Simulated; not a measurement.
**Structure optimisation: thallium, hcp**

These are results of an electronic-structure code, DFT, RPBE, plane waves (420 eV) with PAW, scalar-relativistic, not measurements. (PAW data from PBE, frozen cores regenerated.)

k-point mesh 11×11×6, Fermi-Dirac smearing 0.1 eV, no spin polarisation. Cell and atoms relax.

Starting structure:

```
Tl
1.0
     3.43800    0.00000    0.00000
    -1.71900    2.97740    0.00000
     0.00000    0.00000    5.47800
Tl
2
Direct
  0.33333 0.66667 0.25000
  0.66667 0.33333 0.75000
```

Question: What cell does the relaxation end in?

Answer: P6_3/mmc with a = 3.690 Å, c = 5.738 Å (c/a = 1.555); 33.83 Å³ per atom against 28.04 at the start (20.7 %).

Question: How much energy does the relaxation gain?

Answer: 88.9 meV per atom.

Path of the relaxation (the plane waves are chosen anew near the end, which can shift the energy a little):

| step | E − E(final) (meV/atom) | V (Å³/atom) | P (GPa) | max force (eV/Å) |
| --- | --- | --- | --- | --- |
| 0 | 88.94 | 28.037 | 6.07 | 0.000 |
| 1 | 7.00 | 32.140 | 1.09 | 0.000 |
| 2 | 1.98 | 33.227 | 0.33 | 0.000 |
| 3 | 1.12 | 33.786 | 0.00 | 0.000 |
| 4 | 1.02 | 33.758 | 0.05 | 0.000 |
| 5 | 1.01 | 33.829 | 0.00 | 0.000 |
| 6 | 0.00 | 33.829 | -0.02 | 0.000 |

This functional, with no dispersion term, lets the cell expand far past the measured one.

A run of the RPBE relaxation behind this (2 atoms in its input) needed 8.1 s of wall time on 4 threads (processor not recorded). The program was a development build.
